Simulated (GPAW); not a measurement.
Input of a GPAW 26.7.0 run:

File run.py:

```python
from ase import Atoms
from ase.calculators.mixing import SumCalculator
from ase.filters import FrechetCellFilter
from ase.io import write
from ase.optimize import LBFGS
from dftd3.ase import DFTD3
from gpaw import GPAW, PW

atoms = Atoms(['N', 'N', 'B', 'B'],
              cell=[[2.49824, 0.0, 0.0],
                    [-1.24912, 2.1635393048, 0.0],
                    [0.0, 0.0, 6.6357]],
              scaled_positions=[[0.6666666667, 0.3333333333, 0.25],
                                [0.3333333333, 0.6666666667, 0.75],
                                [0.6666666667, 0.3333333333, 0.75],
                                [0.3333333333, 0.6666666667, 0.25]],
              pbc=True)

calc = GPAW(mode=PW(800),
            xc='RPBE',
            kpts={'size': (9, 9, 3), 'gamma': True},
            occupations={'name': 'fermi-dirac', 'width': 0.05},
            nbands=18,
            convergence={'density': 1e-05, 'energy': 1e-05},
            maxiter=150,
            txt='gpaw.txt')
atoms.calc = SumCalculator([calc, DFTD3(method='rpbe', damping='d3zero')])
opt = LBFGS(FrechetCellFilter(atoms), trajectory='relax.traj', logfile='-')
done = opt.run(fmax=0.05, steps=100)
calc.write('gs.gpw')
write('result.traj', atoms)
print('Converged:', done)
print('Cell:', atoms.cell.cellpar().round(4))
print('Volume:', round(atoms.get_volume(), 4))
print(atoms.get_scaled_positions().round(5))
```

Potentials or basis: the program's PAW data sets (release 1.2.1) made for this functional, pw.

The run is started by

```console
$ OMP_NUM_THREADS=1 python run.py
```

Task: What does it give for the relaxed volume?

Result: 9.08 Å³/atom.

Task: Predict the band gap on the k mesh.

Result: 4.49 eV, indirect (least direct gap 4.75 eV).

Step by step:
```csv
step,energy change (eV),largest force (eV/Å),pressure (GPa),volume (Å³)
1,0.0000,0.0024,4.96,35.87
2,-0.0057,0.0017,3.77,35.97
3,-0.0161,0.0017,-0.26,36.35
4,-0.0161,0.0014,-0.35,36.35
5,-0.0163,0.0023,-0.75,36.31
```

Caveat: the real-space grid changes only in steps as the cell moves; an odd mesh through Γ misses points on the zone boundary, where band edges often lie. Zero-point motion and thermal expansion aren't in these numbers.

Timing: a run of the RPBE+D3 cell relaxation behind this (4 atoms in its input) needed 86 s of wall time on one thread of Arm Neoverse V1. The host was shared with other jobs, which can slow a run.
